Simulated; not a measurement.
# La3In (Pm-3m): reference runs

Reference runs on La3In: the cell as given and a disturbed copy.

Everything below comes from runs of the program. Logs are shortened: lines on timing, memory, paths and dates and some standing lists are left out, and cuts for length are marked.

### 1 The structure

It takes space group Pm-3m (No. 221, cubic). The conventional cell has a = 5.110 Å, b = 5.110 Å, c = 5.110 Å, α = 90.00°, β = 90.00°, γ = 90.00°. La (site symmetry 4/mmm) is surrounded by 8 La at 3.61 Å and 4 In at 3.61 Å. Around In (site symmetry m-3m) lie 12 La at 3.61 Å.

### 2 Single point, PBEsol

File input.yaml:

```yaml
crystal:
  lattice:
    - [5.11, 0.0, 0.0]
    - [0.0, 5.11, 0.0]
    - [0.0, 0.0, 5.11]
  atoms:
    - { symbol: La, position: [0.5, 0.5, 0.0] }
    - { symbol: La, position: [0.5, 0.0, 0.5] }
    - { symbol: La, position: [0.0, 0.5, 0.5] }
    - { symbol: In, position: [0.0, 0.0, 0.0] }
hamiltonian:
  xc: pbesol
  pseudopotentials: { kind: paw }
kpoints:
  mp_grid: { grid: [5, 5, 5] }
scf:
  occupations: { method: fermi_dirac, width: 0.05 }
output:
  forces: true
  stress: true
  eigenvalues: true
```

Potentials or basis: built-in PAW.

Command:

```console
dft run input.yaml --threads 2 --pin off --max-ram 5632MiB --backend cpu --events-out ev --progress --plain --runs-dir out
```

Log:

```text
Warning: RAYON_NUM_THREADS=2 ignored (pool sized by the plan → 2); use --threads N
Engine: dft, aarch64-unknown-linux-gnu
Pseudopotentials: kind: paw
Pseudopotential: La, paw, valence charge 11, recommended cutoff 420 eV (normal), La.paw
Pseudopotential: In, paw, valence charge 13, recommended cutoff 420 eV (normal), In.paw
Functional definition: PBEsol
  exchange = pbesol_x
  correlation = pbesol_c
Crystal: 4 atoms, lattice volume = 133.433 Å³
Basis set: ecut = 420 eV, 2553 PW (Γ), exchange–correlation on 72×72×72 points (8 copies of the dense FFT grid, shifted against one another)
Bands: 28, of which v1, the nominal top of the filled ones, is band 23 counted from 1 (22 counted from 0)
Symmetry: 48 space group operations
Space group: Pm-3m (ITA 221), of the structure as read, at distance tolerance 5.1e-5 Å
k-points: 10 of 125
Non-local potential: La, projectors of the file, l = 0: 3, l = 1: 2, l = 2: 2, l = 3: 3
Non-local potential: In, projectors of the file, l = 0: 2, l = 1: 2, l = 2: 2, l = 3: 2
PAW form: soft (Blöchl's): semilocal exchange-correlation on the pseudo side does not see the compensation charge
PAW frozen core: La, regenerated for the run's functional, and the local potential with it (the file was generated under x = pbe(κ = 0.804, μ = 0.2195149727645171), c = pbe(β = 0.06672455060314922))
PAW frozen core: In, regenerated for the run's functional, and the local potential with it (the file was generated under x = pbe(κ = 0.804, μ = 0.2195149727645171), c = pbe(β = 0.06672455060314922))
PAW one-centre angular grid: La, 590 points (default); XC on 64 Gauss nodes
PAW one-centre angular grid: In, 590 points (default); XC on 64 Gauss nodes
Initial density: superposition of atomic densities (neutral atoms: chi_scale 0, normalization atom), corrected by the library's trained network
Initial wavefunctions: pseudopotential atomic-orbital guess
Functional: x = pbesol(κ = 0.804, μ = 0.12345679012345678), c = pbesol(β = 0.046)
SCF iter   1: F=—  HF=-24010.473678 eV  |F-HF|=—  |Δ(HF+E_count)|=         —  Δρ=5.09e-3  dr2=7.62e-2  ethr=1.77e-3  ⟨swp⟩=5.8  Hψ=1305  notcnv=0
preconditioner: auto → Resta (q_TF=auto, 2.285 Å⁻¹)  ε∞=3.8  [insulator: Δε(μ)=0.188 eV  Ē_g=12.119 eV  σ=0.050 eV  W_gap=0.61  n_scr=26 (ndim 8)  ℏωp=20.3 eV  f_vac=0.000  D(μ)=4.92/eV (n_scr^D=32)  ε∞_Penn≈3.8]
SCF iter   2: F=—  HF=-24010.456779 eV  |F-HF|=—  |Δ(HF+E_count)|=   1.69e-2  Δρ=2.73e-3  dr2=1.81e-2  ethr=1.66e-4  ⟨swp⟩=3.4  Hψ=518  notcnv=0
SCF iter   3: F=—  HF=-24010.452797 eV  |F-HF|=—  |Δ(HF+E_count)|=   3.98e-3  Δρ=5.84e-4  dr2=6.87e-4  ethr=3.94e-5  ⟨swp⟩=2.2  Hψ=473  notcnv=0
SCF iter   4: F=—  HF=-24010.452673 eV  |F-HF|=—  |Δ(HF+E_count)|=   1.25e-4  Δρ=9.84e-5  dr2=1.47e-5  ethr=1.49e-6  ⟨swp⟩=1.8  Hψ=352  notcnv=0
SCF iter   5: F=—  HF=-24010.452705 eV  |F-HF|=—  |Δ(HF+E_count)|=   3.24e-5  Δρ=2.54e-5  dr2=5.42e-7  ethr=3.19e-8  ⟨swp⟩=2.2  Hψ=418  notcnv=0
SCF iter   6: F=-24010.452705 eV  HF=-24010.452705 eV  |F-HF|=7.54e-9  |Δ(HF+E_count)|=   1.21e-7  Δρ=3.64e-6  dr2=1.56e-8  ethr=2.17e-10  ⟨swp⟩=9.0  Hψ=1462  notcnv=0
SCF 1 converged in 6 iterations: F = -24010.452705 eV  dr2 = 1.56e-8
SCF converged after 6 iterations
Free energy (F): -24010.452705 eV
Harris-Foulkes:  -24010.452705 eV  (|F-HF|=7.54e-9)
Internal energy: -24010.406801 eV  (E = F + TS)
E sigma→0 (E₀):  -24010.429753 eV
Entropy (-TS):   -0.045904 eV (-11.476 meV/atom)
Fermi energy:    11.011111 eV
--- Per-component energies (eV) ---
  E_band       = -141.874793
  E_kinetic    = 821.226246
  E_local      = -2147.536891  (includes V_loc(G=0)·N_el)
  E_nonlocal   = 655.960707
  E_hartree    = 782.318297
  E_xc         = -628.601954
  E_vxc        = -541.742156  (∫ρ·V_xc dr)
  E_paw        = -20067.688951  (= ΣΔE_a)
  E_vpaw       = -494.422984  (= ΣTr[D̂ρ^β])
  E_aug_tail   = 0.000024  (compensation charges beyond the density's cutoff)
  E_ewald      = -3426.828709
  E_core_change = 0.744431  (= ΣΔE_core)
  E_smearing   = -0.045904  (= −TS)
  E_closure    = 0.000000  (closes the sum)
  Σ components = -24010.452705   (vs F -24010.452705, Δ=0.00e0)
--- Forces (eV/Å), atoms counted from 1 ---
  atom   1  La     0.00000000    -0.00000000    -0.00000000
  atom   2  La     0.00000000    -0.00000000     0.00000000
  atom   3  La     0.00000000     0.00000000     0.00000000
  atom   4  In     0.00000000     0.00000000    -0.00000000
  max |Σ_I F_I| component: 2.85e-29 eV/Å
--- Stress (GPa, compression-positive) ---
       -3.121533       0.000000       0.000000
        0.000000      -3.121533       0.000000
        0.000000       0.000000      -3.121533
  P = ⅓ Tr σ = -3.1215 GPa (-31.215 kbar)
--- Band table (eV; the first three rows and the last of 10) ---
  k-point 0: bands = ["-21.8618", "-21.5693", "-21.5693", "-6.0524", "-6.0524", "-6.0524", "-5.2518", "-5.2518", "-5.2518", "-4.8268", "-4.8268", "-4.8268", "-2.7026", "-2.7026", "-2.7026", "-2.6939", "-2.6939", "5.1789", "8.4277", "10.1072", "10.1072", "10.1795", "10.1795", "10.1795", "11.7592", "11.7592", "11.7592", "12.3737"]
  k-point 1: bands = ["-21.8377", "-21.5943", "-21.5689", "-5.9931", "-5.9931", "-5.9601", "-5.2841", "-5.2841", "-5.2718", "-4.9732", "-4.8753", "-4.8753", "-2.7024", "-2.6916", "-2.6916", "-2.6904", "-2.6850", "5.4606", "8.7754", "9.7054", "10.2667", "10.2713", "10.2713", "10.4731", "11.6267", "11.6977", "11.6977", "12.2685"]
  k-point 2: bands = ["-21.7814", "-21.6520", "-21.5682", "-5.8677", "-5.8677", "-5.7017", "-5.3714", "-5.3714", "-5.3167", "-5.3038", "-4.9479", "-4.9479", "-2.7021", "-2.6847", "-2.6739", "-2.6739", "-2.6711", "6.0680", "8.6882", "9.6222", "10.2921", "10.2921", "10.4387", "11.3296", "11.9940", "11.9940", "12.0451", "12.0471"]
  k-point 9: bands = ["-21.6842", "-21.6559", "-21.6559", "-6.4025", "-5.9138", "-5.8999", "-5.8999", "-4.9699", "-4.9699", "-4.8754", "-4.8532", "-4.8532", "-2.6968", "-2.6961", "-2.6961", "-2.6779", "-2.6779", "5.8503", "9.5863", "10.1150", "10.1150", "10.7638", "11.0824", "11.0824", "12.0432", "12.0432", "12.1192", "12.4363"]
```

Run time: 1.8 s. Hardware: 2 threads of Arm Neoverse V2, shared host; peak memory 0.41 GiB.

What came out:

```
Free energy            : -24010.4527 eV
Pressure               : -3.1 GPa
Band gap on the k mesh : none (metal or under the smearing width)
```

Caveat: the PAW data sets come from PBE, with cores solved anew for the run's functional, which leaves a small shift of forces and pressure. Spin-orbit coupling is left out, which matters for the levels of La.

### 3 Single point, PBEsol (atoms moved at random, drawn with an rms of 0.05 Å)

File input.yaml:

```yaml
crystal:
  lattice:
    - [5.11, 0.0, 0.0]
    - [0.0, 5.11, 0.0]
    - [0.0, 0.0, 5.11]
  atoms:
    - { symbol: La, position: [0.493298, 0.489525, -0.003268] }
    - { symbol: La, position: [0.506707, 0.006967, 0.490048] }
    - { symbol: La, position: [0.005477, 0.496088, 0.50516] }
    - { symbol: In, position: [-0.004495, -0.008571, 0.006729] }
hamiltonian:
  xc: pbesol
  pseudopotentials: { kind: paw }
kpoints:
  mp_grid: { grid: [5, 5, 5] }
scf:
  occupations: { method: fermi_dirac, width: 0.05 }
output:
  forces: true
  stress: true
  eigenvalues: true
```

Potentials or basis: built-in PAW.

Command:

```console
dft run input.yaml --threads 2 --pin off --max-ram 5632MiB --backend cpu --events-out ev --progress --plain --runs-dir out
```

Log:

```text
Warning: RAYON_NUM_THREADS=2 ignored (pool sized by the plan → 2); use --threads N
[... 7 set-up lines as earlier in the session ...]
Crystal: 4 atoms, lattice volume = 133.433 Å³
Basis set: ecut = 420 eV, 2553 PW (Γ), exchange–correlation on 72×72×72 points (8 copies of the dense FFT grid, shifted against one another)
Bands: 28, of which v1, the nominal top of the filled ones, is band 23 counted from 1 (22 counted from 0)
Symmetry: 1 space group operations
Space group: P1 (ITA 1), of the structure as read, at distance tolerance 5.1e-5 Å
k-points: 63 of 125 (time reversal used)
[... 6 set-up lines as earlier in the session ...]
[... 31 lines left out ...]
  E_aug_tail   = 0.000024  (compensation charges beyond the density's cutoff)
  E_ewald      = -3425.822169
  E_core_change = 0.744431  (= ΣΔE_core)
  E_smearing   = -0.044486  (= −TS)
  E_closure    = 0.000000  (closes the sum)
  Σ components = -24010.438050   (vs F -24010.438050, Δ=0.00e0)
--- Forces (eV/Å), atoms counted from 1 ---
  atom   1  La     0.04184435     0.10119091     0.03981002
  atom   2  La    -0.00115861    -0.23601042     0.04940298
  atom   3  La    -0.10279365     0.08225543     0.00579516
  atom   4  In     0.06210515     0.05255743    -0.09500817
  max |Σ_I F_I| component: 6.65e-6 eV/Å
--- Stress (GPa, compression-positive) ---
       -3.108741      -0.009987      -0.062404
       -0.009987      -3.183904       0.010569
       -0.062404       0.010569      -3.102455
  P = ⅓ Tr σ = -3.1317 GPa (-31.317 kbar)
--- Band table (eV; the first three rows and the last of 63) ---
  k-point 0: bands = ["-21.8650", "-21.5702", "-21.5681", "-6.0656", "-6.0558", "-6.0518", "-5.2581", "-5.2545", "-5.2483", "-4.8304", "-4.8291", "-4.8205", "-2.7097", "-2.7089", "-2.7088", "-2.7008", "-2.7003", "5.1779", "8.4323", "10.1041", "10.1054", "10.1761", "10.1826", "10.1869", "11.7549", "11.7622", "11.7662", "12.3744"]
  k-point 1: bands = ["-21.8406", "-21.5954", "-21.5679", "-6.0065", "-5.9967", "-5.9619", "-5.3201", "-5.2833", "-5.2434", "-4.9730", "-4.8743", "-4.8707", "-2.7092", "-2.6989", "-2.6983", "-2.6965", "-2.6914", "5.4587", "8.7757", "9.6990", "10.2313", "10.2547", "10.3219", "10.4907", "11.6178", "11.6899", "11.7090", "12.2682"]
  k-point 2: bands = ["-21.7832", "-21.6543", "-21.5672", "-5.8843", "-5.8712", "-5.7096", "-5.4223", "-5.3741", "-5.3100", "-5.2559", "-4.9466", "-4.9395", "-2.7089", "-2.6916", "-2.6808", "-2.6806", "-2.6775", "6.0633", "8.6886", "9.6176", "10.2836", "10.2914", "10.4441", "11.3355", "11.9799", "12.0002", "12.0445", "12.0485"]
  k-point 62: bands = ["-21.7497", "-21.6535", "-21.6000", "-6.1223", "-5.7548", "-5.7177", "-5.5842", "-5.4797", "-5.2038", "-5.0419", "-4.9443", "-4.8932", "-2.6995", "-2.6918", "-2.6901", "-2.6794", "-2.6770", "6.1647", "9.0262", "9.6820", "10.0423", "10.6094", "11.0364", "11.1452", "11.5217", "11.8203", "11.8712", "12.3512"]
```

It took 10 s on 2 threads of Arm Neoverse V2, shared host; peak memory 0.48 GiB.

What came out:

```
Free energy            : -24010.4380 eV
Pressure               : -3.1 GPa
Largest force          : 0.241 eV/Å
Band gap on the k mesh : none (metal or under the smearing width)
```

Forces on the atoms (eV/Å):
```
La   0.042  0.101  0.040
La  -0.001 -0.236  0.049
La  -0.103  0.082  0.006
In   0.062  0.053 -0.095
```

Stress tensor (GPa, compression positive):
```
-3.11 -0.01 -0.06
-0.01 -3.18  0.01
-0.06  0.01 -3.10
```

Caveat: the PAW data sets come from PBE, with cores solved anew for the run's functional, which leaves a small shift of forces and pressure.
